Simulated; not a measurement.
## Li₃BrO: quadrupole couplings from first principles

```
Li Br O
1.0
     4.05600    0.00000    0.00000
     0.00000    4.05600    0.00000
     0.00000    0.00000    4.05600
Li Br O
3 1 1
Direct
  0.50000 0.00000 0.00000
  0.00000 0.50000 0.00000
  0.00000 0.00000 0.50000
  0.50000 0.50000 0.50000
  0.00000 0.00000 0.00000
```

Atoms are numbered in the order listed.

The cell is COD entry 7223666, as deposited and not checked against the literature; nothing was relaxed.

Levels of theory: DFT, PBE, all-electron PAW with datasets made for the crystal, scalar-relativistic; DFT, PBE, PAW with the program's default frozen-core files, scalar-relativistic.

For the crystal-made all-electron datasets (AE datasets): a Γ-centred 5×5×5 k mesh, Fermi–Dirac smearing of 0.01 eV, cutoff 380 eV (chosen by the program for this cell), no spin polarisation. PAW takes a cutoff of 420 eV at this cell. The runs share mesh, smearing and spin set-up.

Vzz is the principal value of largest size of the traceless field-gradient tensor, in 10²¹ V/m², and η = (Vxx − Vyy)/Vzz with |Vzz| ≥ |Vyy| ≥ |Vxx|.

| site | site symmetry | Vzz (η), AE datasets | Vzz (η), PAW |
| --- | --- | --- | --- |
| Li1 | 4/mm.m | ? | ? |
| Br4 | m-3m | 0 (under 0.004) | 0 (under 0.004) |
| O5 | m-3m | 0 (under 0.004) | 0 (under 0.004) |

Q: Fill in "Vzz (η), AE datasets" for the row "Li1".

A: -0.49 (η = 0.00).

Q: Fill in "Vzz (η), PAW" for the row "Li1".

A: -0.56 (η = 0.00).

Time and hardware: of two timed runs behind this (inputs of 5 atoms), the shorter took 14 s of wall time and the longer 23 s, on 2 threads (processor not recorded). The program was a development build.
